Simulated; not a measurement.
A plane-wave DFT run (scalar-relativistic PAW potentials unless the input names others): input and command.

```yaml
crystal:
  lattice:
    - [1.5875107629, -2.2411810321, 0.0]
    - [1.5875107629, 2.2411810321, 0.0]
    - [0.0, 0.0, 4.5725123159]
  atoms:
    - { symbol: Mo, position: [0.0, 0.0, 0.0] }
    - { symbol: W, position: [0.5, 0.5, 0.5] }
basis:
  ecutwfc: 420
kpoints:
  mp_grid: { grid: [0, 16, 10] }
hamiltonian:
  xc: pbesol
scf:
  occupations: { method: gaussian, width: 0.1 }
  max_iter: 100
output:
  forces: true
  eigenvalues: true
  stress: true
```

```bash
dft run input.yaml --threads 1 --pin off --max-ram 1331MiB --backend cpu --events-out ev --progress --plain --runs-dir out
```

Q: What will the program do with this input?

A: The program refuses it, because of a mesh with a zero (kpoints.mp_grid.grid: [16, 16, 10] → [0, 16, 10]). With the sound run's settings it is accepted.

Abridged log:
```
Error: invalid value for `kpoints.mp_grid.grid`: each dimension must be in 1..=255
```